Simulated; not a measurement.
Crystal: HfMg3.

```
Hf Mg
1.0
     3.02573    0.00000    0.00000
     0.00000    5.08932    0.00000
     0.00000    0.00000    5.79351
Hf Mg
1 3
Cartesian
  1.5129 0.0000 0.9263
  1.5129 2.5447 4.9197
  0.0000 2.5447 1.9284
  0.0000 0.0000 3.8126
```

The cell comes from a database or a generator and needn't be the stable form of this composition.

Base run:

| Quantity | Value |
| --- | --- |
| Program | unnamed code |
| Functional | PBE |
| Potentials or basis | built-in PAW |
| Cutoff | 420 eV |
| Density cutoff | 1680 eV |
| k mesh | 9 × 5 × 5 |
| Occupations | fermi-dirac, width 0.05 eV |
| Spin | no spin polarisation |

Its results: band gap on the k mesh none (metal or under the smearing width); pressure 0.2 GPa; largest force 0.107 eV/Å.

Q: The run is repeated on the same cell with these changes: functional from PBE to LDA; occupations from fermi-dirac, width 0.05 eV to gaussian, width 0.02 eV. What comes out?

A: Band gap on the k mesh none (metal or under the smearing width); pressure -3.5 GPa; largest force 0.118 eV/Å.

Caveats: the PAW data sets come from PBE, with cores solved anew for the run's functional, which leaves a small shift of forces and pressure (some runs).

Not every run made on this cell is shown here.

Wall times with 4 atoms in the input: LDA single point, 6.3 s on 2 threads of Arm Neoverse V2; PBE single point, 9.8 s on 2 threads of Intel Xeon at 2.5 GHz (Skylake/Cascade Lake). The times give a sense of scale, and aren't a controlled comparison. The hosts were shared, so the times are rough. The program was a development build.
